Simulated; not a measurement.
**Sensitivity of the gradients in ZrO2 with Sn replacing Zr to the input**

Cell: a supercell of ZrO2 (fluorite type, Fm-3m) built from an entry of the Crystallography Open Database (COD) (the entry's cell lengths or inner coordinates differ somewhat from later room-temperature determinations), with all atoms left at the host's positions.

Space group Fm-3m (No. 225); a = 10.1400 Å.

```csv
site,Wyckoff,site symmetry,x,y,z
Sn,4a,m-3m,0.0000,0.0000,0.0000
Zr2,24d,m.mm,0.2500,0.2500,0.0000
Zr8,4b,m-3m,0.5000,0.5000,0.5000
O9,32f,.3m,0.1250,0.1250,0.1250
O12,32f,.3m,0.6250,0.3750,0.3750
```

One atom of each set is listed; the run and its k-mesh use a cell of 24 atoms with edges of 7.17, 7.17, 7.17 Å.

Reference run. Computed with an electronic-structure code: DFT, PBE, plane waves and PAW, scalar-relativistic, 420 eV cutoff, Γ-centred 3×3×3 k-points, Fermi–Dirac smearing 0.01 eV.

Problem. The input is changed as follows: `basis.xc_grid`: not typed → 4. What happens to V_zz (10²¹ V/m²) and η?

Solution. 

```tsv
site	V_zz reference	η reference	V_zz changed	η changed
Sn	0.00	–	0.00	–
Zr2	-1.20	0.13	-1.20	0.13
O9	2.71	0.00	2.71	0.00
O12	0.51	0.00	0.51	0.00
```

All printed values agree. Other sites without a gradient aren't listed. SCF iterations: 7 and 7.

On the reference run: The defect repeats with the cell of 24 atoms, so it feels its images: sites between two images don't show the values beside a lone defect, and zeros or small values of η there can come from the images' arrangement. This high-symmetry form of ZrO2 is unstable when cold, to shifts of the oxygen columns, towards the tetragonal form. The symmetry of the cell holds that distortion back, wholly or in part, and it would change the field gradients, the more the larger the distortion. Without spin–orbit coupling (the program notes it for Sn and Zr) the gradients can shift by some per cent, and by up to a factor of two, as the program warns. The cell keeps the host's lattice, where the PBE pressure is 7 GPa. The neighbours have not yet relaxed around the defect (largest force 0.12 eV/Å), so a real crystal will differ.

Timing: of two timed runs behind this (inputs of 24 atoms), the shorter needed 13 s of wall time and the longer 17 s, on one thread of Intel Xeon Platinum 8488C (Sapphire Rapids). Launch command: `dft run input.yaml --threads 1 --pin off --max-ram 2560MiB --backend cpu --events-out ev --progress --plain --runs-dir out`. The machines were shared, and the program was a development build.
